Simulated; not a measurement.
CaZn2As2 (P-3m1) under strain

A 5-atom cell of CaZn2As2 started from a crystallographic database, relaxed with r2SCAN in a plane-wave code. The symmetry is P-3m1 (No. 164, trigonal); a = 4.147 Å, c = 6.988 Å in the conventional setting, 20.82 Å³ an atom. Around Ca lie 6 As at 3.00 Å; around Zn lie 4 As at 2.51–2.59 Å; around As lie 4 Zn at 2.51–2.59 Å and 3 Ca at 3.00 Å.

The axes x, y and z are those of this cell:
```
Ca Zn As
1.0
     4.14711    0.00000    0.00000
    -2.07356    3.59151    0.00000
     0.00000    0.00000    6.98774
Ca Zn As
1 2 2
Direct
  0.00000 0.00000 0.00000
  0.33333 0.66667 0.63075
  0.66667 0.33333 0.36925
  0.33333 0.66667 0.25954
  0.66667 0.33333 0.74046
```

Unstrained: With PBE the gap is 0.454 eV and direct, at Γ. r2SCAN gives a direct gap of 0.871 eV at Γ. HSE06 gives a direct gap of 1.284 eV at Γ. The lowest empty level at M lies only 25 meV higher, so the place of the conduction bottom isn't settled. Meshes: PBE 12×12×4, r2SCAN 12×12×4, HSE06 6×6×2. Strains are changes of length per length. After each strain the atoms were relaxed again with r2SCAN in this cell and within any symmetry left, so distortions that break it or need a larger cell weren't tested; points keep the names that they have in the unstrained zone. Calculated for a static, non-magnetic cell.

Changes of the least gap in eV (an overlap counts as a negative gap):

| strain | volume change (%) | space group | PBE | r2SCAN | HSE06 | energy rise, r2SCAN (meV/atom) |
| --- | --- | --- | --- | --- | --- | --- |
| uniaxial -2.18 % along z | -2.2 | P-3m1 | -0.102 | -0.101 | -0.107 | 3.7 |
| epitaxial +3.83 % in the xy plane, free normal strain -2.15 % | +5.5 | P-3m1 | -0.390 | -0.514 | -0.574 | 26.9 |
| isotropic -2.69 % on every length | -7.9 | P-3m1 | +0.164 | +0.076 | -0.028 | 30.2 |

Uniaxial -2.18 % along z, other directions held. HSE06: the gap goes from 1.284 to 1.177 eV (-0.107 eV); with r2SCAN the top three valence levels at Γ, grouped 2+1 from the top over 99 meV, become 1+2 over 28 meV. Stress change with r2SCAN, compression positive: xx +0.75, yy +0.75, zz +2.64 GPa.

Epitaxial +3.83 % in the xy plane, free normal strain -2.15 %. HSE06: the gap goes from 1.284 to 0.710 eV (-0.574 eV); least and direct gap lie within 0.04 eV, so its kind isn't settled; with r2SCAN the top three valence levels at Γ, grouped 2+1 from the top over 99 meV, become 1+2 over 84 meV. Stress change with r2SCAN, compression positive: xx -4.90, yy -4.90, zz +0.09 GPa.

Isotropic -2.69 % on every length. HSE06: the gap goes from 1.284 to 1.256 eV (-0.028 eV); the edges move from Γ to Γ → M; with r2SCAN the top three valence levels at Γ, grouped 2+1 from the top over 99 meV, become 2+1 over 154 meV. Stress change with r2SCAN, compression positive: xx +6.67, yy +6.67, zz +5.75 GPa.

Spin-orbit coupling is left out.

Gaps or overlaps of about a tenth of an eV are at the limit of these meshes: between the points read a gap can be smaller or closed.

The meshes of the hybrids are coarse, so their gaps aren't converged to the digits shown.

The splittings at Γ are without spin-orbit coupling, which is tenths of an eV in such compounds, regroups them and changes the shifts of the gap.

Wall-clock times with 5 atoms in the input: PBE single point (4 runs), 5.2 to 6.4 s each; r2SCAN single point (4 runs), 12 s each; HSE06 single point (4 runs), 64 to 78 s each. They ran on 4 threads of Arm Neoverse V1. Launch command: `dft run input.yaml --threads 4 --pin off --max-ram 4608MiB --backend cpu --events-out ev --progress --plain --runs-dir out`. This isn't a like-for-like benchmark. The hosts were shared, and the program was a development build.
